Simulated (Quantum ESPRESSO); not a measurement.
## SnS: dielectric tensor with LDA

SnS:

```
Sn S
1.0
     2.07400   -5.74000    0.00000
     2.07400    5.74000    0.00000
     0.00000    0.00000    4.17700
Sn S
2 2
Direct
  0.12000 0.88000 0.75000
  0.88000 0.12000 0.25000
  0.34900 0.65100 0.75000
  0.65100 0.34900 0.25000
```

Measurements of this composition are mostly on another form, of space group No. 62.

```json
{
  "Program": "Quantum ESPRESSO 7.5",
  "Task": "dielectric tensor",
  "Functional": "LDA",
  "Potentials or basis": "PseudoDojo 0.4.1 SR LDA standard",
  "Cutoff": "980 eV",
  "Density cutoff": "3918 eV",
  "k mesh": "4 × 4 × 4, shifted",
  "Occupations": "fermi-dirac, width 0.05 eV",
  "Spin": "no spin polarisation",
  "Form of the LDA correlation": "PW92",
  "Mixing beta": "0.5",
  "Most SCF iterations": "120",
  "SCF threshold": "8e-10 Ry"
}
```

- Pressure: -5.8 GPa
- Largest force: 0.518 eV/Å
- Electronic dielectric tensor (diagonal): 20.36, 16.79, 26.28
- Born charges (mean of the diagonal): Sn +4.56; S -4.65 e

Forces in eV/Å, atoms in the order of the input:
```
Sn   0.000 -0.518  0.000
Sn   0.000  0.518  0.000
S    0.000  0.113  0.000
S    0.000 -0.113  0.000
```

Stress tensor (GPa, compression positive):
```
-6.12  0.00  0.00
 0.00 -4.81  0.00
 0.00  0.00 -6.33
```

Levels at points of the mesh, in eV from the valence-band top:
| k point | band 16 | band 17 | band 18 | band 19 | band 20 | band 21 | band 22 | band 23 | band 24 | band 25 |
| --- | --- | --- | --- | --- | --- | --- | --- | --- | --- | --- |
| (0.12, 0.12, 0.12) | -3.46 | -1.84 | -1.48 | -0.48 | -0.33 | 1.94 | 2.17 | 3.39 | 4.56 | 5.25 |

Electronic dielectric tensor:
```
20.36  0.00  0.00
 0.00 16.79  0.00
 0.00  0.00 26.28
```

Born effective charge tensors (e):
atom 1, Sn
```
4.96 0.00 0.00
0.00 3.55 0.00
0.00 0.00 5.15
```
atom 2, Sn
```
4.96 0.00 0.00
0.00 3.55 0.00
0.00 0.00 5.15
```
atom 3, S
```
-5.06  0.00  0.00
 0.00 -3.57  0.00
 0.00  0.00 -5.32
```
atom 4, S
```
-5.06  0.00  0.00
 0.00 -3.57  0.00
 0.00  0.00 -5.32
```

Wall time 16 min on 1 thread of Intel(R) Xeon(R) Platinum 8259CL CPU @ 2.50GHz (Skylake/Cascade Lake) (shared host), peak memory 0.19 GiB.

Caveat: the mesh is thin for the dielectric tensor, Born charges and intensities, which usually come out too large; the cell is more than 3 GPa from zero pressure, which shifts response properties; the Born charges break their sum rule by 0.19 e, a sign of too thin a mesh; the cell was measured hot, at 905 K.
